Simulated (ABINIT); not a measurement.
The system is In2Au.

```
Au In
1.0
     0.00000    3.25100    3.25100
     3.25100    0.00000    3.25100
     3.25100    3.25100    0.00000
Au In
1 2
Cartesian
  0.0000 0.0000 0.0000
  4.8765 4.8765 4.8765
  1.6255 1.6255 1.6255
```

Base run:

| Quantity | Value |
| --- | --- |
| Program | ABINIT 10.8.3 (patched build) |
| Functional | LDA |
| Potentials or basis | JTH PAW LDA v2.0 |
| Cutoff | 680 eV |
| k mesh | 6 × 6 × 6 |
| Occupations | fermi-dirac, width 0.05 eV |
| Spin | no spin polarisation |

Its results: band gap on the k mesh none (metal or under the smearing width); pressure -1.1 GPa.

**Question.** After a change of settings the same cell gave: band gap on the k mesh none (metal or under the smearing width); pressure -2.3 GPa. Which change was it?
A. k mesh from 6 × 6 × 6 to 3 × 3 × 3
B. potentials or basis from JTH PAW LDA v2.0 to PseudoDojo NC SR LDA v0.4.1 standard; cutoff from 680 eV to 952 eV; k mesh from 6 × 6 × 6 to 7 × 7 × 7; valence electrons from 37 to 45
C. functional from LDA to LDA-PZ; k mesh from 6 × 6 × 6 to 7 × 7 × 7
D. k mesh from 6 × 6 × 6 to 9 × 9 × 9

**Answer.** A.

Caveats: some runs use coarse meshes.

Not every run made on this cell is shown here.

Wall times with 3 atoms in the input: LDA single point (4 runs), 28 s to 2.6 min each; LDA-PZ band structure, 6.8 min; LDA band structure (2 runs), 7.8 to 16 min each. They ran on one thread of Arm Neoverse N1 or Arm Neoverse V1. Launch command: `abinit run.abi > log 2>&1`. The times give a sense of scale, and aren't a controlled comparison. The hosts were shared with other jobs.
